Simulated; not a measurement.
# Fe: the crystal squeezed far

Aim: compress Fe (bcc type) step by step, far beyond the usual range, and follow pressure and electronic structure. Methods of the runs shown: PAW. Its runs: cell relaxed at zero pressure (PAW); volume scaled by 1 (PAW); volume scaled by 0.88 (PAW); volume scaled by 0.78 (PAW); volume scaled by 0.68 (PAW and PAW (cutoff 300 eV)); volume scaled by 0.58 (PAW); volume scaled by 0.5 (PAW); volume scaled by 0.43 (PAW and PAW (cutoff 600 eV)).

Program: an electronic-structure code. Level of theory: DFT, PBE, PAW with the program's default frozen-core files, scalar-relativistic. These are calculated values, not measurements.

**1. The starting structure**

It takes space group Im-3m (No. 229, cubic). Conventional cell: a = 2.833 Å, b = 2.833 Å, c = 2.833 Å, α = 90.00°, β = 90.00°, γ = 90.00°. Fe (site symmetry m-3m) is surrounded by 8 Fe at 2.45 Å.

Structure file:

```
CELL_PARAMETERS angstrom
-1.41631 1.41631 1.41631
1.41631 -1.41631 1.41631
1.41631 1.41631 -1.41631
ATOMIC_POSITIONS crystal
Fe 0.00000 0.00000 0.00000
```

Whether this phase is the stable one at these pressures isn't tested.

**2. Cell relaxed at zero pressure, PAW**

The input, input.yaml:

```yaml
crystal:
  lattice:
    - [-1.4163059443, 1.4163059443, 1.4163059443]
    - [1.4163059443, -1.4163059443, 1.4163059443]
    - [1.4163059443, 1.4163059443, -1.4163059443]
  atoms:
    - { symbol: Fe, position: [0.0, 0.0, 0.0] }
kpoints:
  mp_grid: { grid: [21, 21, 21] }
scf:
  occupations: { method: fermi_dirac, width: 0.1 }
hamiltonian:
  xc: pbe
  pseudopotentials: { kind: paw }
output:
  forces: true
  stress: true
relax:
  f_tol: 0.005
  max_steps: 40
  cell: {}
```

Launch:

```
$ dft run input.yaml --threads 1 --pin off --max-ram 2048MiB --backend cpu --events-out ev --progress --plain --runs-dir out
```

After this run come: Volume scaled by 1, PAW; Volume scaled by 0.88, PAW; Volume scaled by 0.78, PAW; Volume scaled by 0.68, PAW; Volume scaled by 0.68, PAW (cutoff 300 eV); Volume scaled by 0.58, PAW; Volume scaled by 0.5, PAW; Volume scaled by 0.43, PAW; Volume scaled by 0.43, PAW (cutoff 600 eV).

What does the calculation give? Wanted: PAW pressure at 0.43 of the volume; fitted bulk modulus at zero pressure.

**Answer**, as computed:

| quantity | value |
| --- | --- |
| PAW pressure at 0.43 of the volume | 1396.1 GPa |
| PAW (cutoff 600 eV) pressure at 0.43 of the volume | 1393.1 GPa |
| fitted bulk modulus at zero pressure (PAW) | 280 GPa |
| its pressure derivative | 4.16 |

In words: At 0.43 of the starting volume PAW gives 1396 GPa. A third-order Birch-Murnaghan curve fits the range only roughly (B₀ = 280 GPa, B′ = 4.16, misfit at most 15.74 GPa). A fit over so wide a range leans to the high pressures, so B₀ can be off by several per cent. No all-electron run checks these rows here, and frozen cores can fail under such compression. The ions are at rest, and the electrons smeared by 0.1 eV. Spin polarisation is left out here, though a magnetic state may lie well lower.

Real Fe is ferromagnetic; without spin these runs don't describe its ground state. At pressures up to 1396 GPa the PAW spheres may overlap and frozen cores may not hold, so those PAW values are rough without an all-electron check.

**Sources of the measured values.**

The phase is α-iron, space group Im-3m, stable at ambient pressure up to 911 °C and ferromagnetic below its Curie point. Values from reference works are called compiled below; they set the scale and are not fine tests.

The lattice constant is 2.83873 ± 0.00010 Å at room temperature and 4.2 GPa, from Rietveld refinement of neutron diffraction [2]. The bcc iron had formed by decomposition of a deuteride and made up just under half of the sample by mass [2]. A calculation should be compared at that pressure, since the lattice constant is larger at ambient pressure. In a 44 nm epitaxial film on MgO(001), EXAFS gives a nearest-neighbour distance of 2.467 ± 0.004 Å, with a general statistical error of 0.01 Å for such distances [5]. This is slightly below the usual bulk distance at ambient pressure.

The compiled room-temperature elastic constants are C₁₁ = 237, C₁₂ = 141 and C₄₄ = 116 GPa [1]. Polycrystalline iron has a Young's modulus of 213 GPa and a shear modulus of 83 GPa [8], which call for an orientational average of the calculated constants.

The compiled cohesive energy is 4.28 eV per atom at 0 K, relative to neutral ground-state atoms [7]. The α–γ transition at 911 °C takes up 0.90 kJ/mol [12]. It starts from paramagnetic iron, as the Curie point is 770 °C [10], so it does not measure the energy difference between ferromagnetic bcc and fcc iron at zero kelvin.

The same neutron refinement gives a moment of 2.1 ± 1.1 μB per atom [2], too uncertain to test a calculation; the usual value is roughly 2.2 μB. The compiled hyperfine field, from ⁵⁷Fe Mössbauer spectroscopy at 298 K, has a magnitude of 33.04 ± 0.03 T [3]; its sign is negative. The compiled spin-wave stiffness is 281 meV Å², one of several literature values between 266 and 310 meV Å² listed there [11], and the anisotropy constant K₁ is 4.8 × 10⁴ J/m³ at room temperature [9].

Low-temperature calorimetry gives a compiled electronic specific heat coefficient of 5.0 mJ/(mol K²) and a Debye temperature of 464 K [6]. The former includes many-body enhancement and so exceeds what the bare band density of states gives.

Valence-band photoemission at normal emission from epitaxial Fe on ZnSe(001) shows overlapping structures 0.3 and 0.8 eV below the Fermi level, and a further peak at 2.6 eV that is clear above two monolayers [13]. Earlier work on bulk Fe(001), quoted there, places the majority-spin features near Γ at 0.7 and 2.3 eV, and assigns a feature at 0.3 eV to minority spin [13]. Angular integration and photon energy may account for part of the difference. These are peak positions, not exact band energies at Γ, and correlation narrows the measured d bands relative to Kohn–Sham bands.

For the pure metal, the Fe 2p₃/₂ binding energy and the L₃ absorption edge both lie at 707.2 ± 0.1 eV [4]. Both involve a core hole, so neither should be compared with a ground-state core eigenvalue.

Sources

[1] a printed reference work, on elastic constants and waves in cubic crystals
[2] "Hexagonal Close-packed Iron Hydride behind the Conventional Phase Diagram" (2019, doi:10.1038/s41598-019-48817-7)
[3] a printed reference work, on Moessbauer parameters of iron-bearing minerals
[4] "Chemical Interaction and Electronic Structure in a Compositionally Complex Alloy: a Case Study by means of X-ray Absorption and X-ray Photoelectron Spectroscopy" (2020, arXiv:2009.11398)
[5] "Crystal structure and local ordering in epitaxial Fe$_{100-x}$Ga$_x$/MgO(001) films" (2018, arXiv:1802.08740)
[6] a printed reference work, on low temperature specific heats of metals
[7] a printed reference work, on covalent crystals and cohesive energies of elements
[8] a printed reference work, on elastic moduli of polycrystals and temperature coefficients
[9] a printed reference work, on magnetic properties of transition metals for spintronics
[10] a printed reference work, on magnetic properties of alloys, antiferromagnets and ferromagnetic elements
[11] a printed reference work, on exchange stiffness and micromagnetic parameters of ferromagnets
[12] a printed reference work, on enthalpies of phase change and heat capacities
[13] "Interface bonding of a ferromagnetic/semiconductor junction : a photoemission study of Fe/ZnSe(001)" (2006, arXiv:cond-mat/0601710)

Run times: 10 timed runs behind this took 1.4 to 9.9 s of wall time each (median 2.6 s), on one thread of Arm Neoverse V2. The hosts were shared, and the program was a development build.
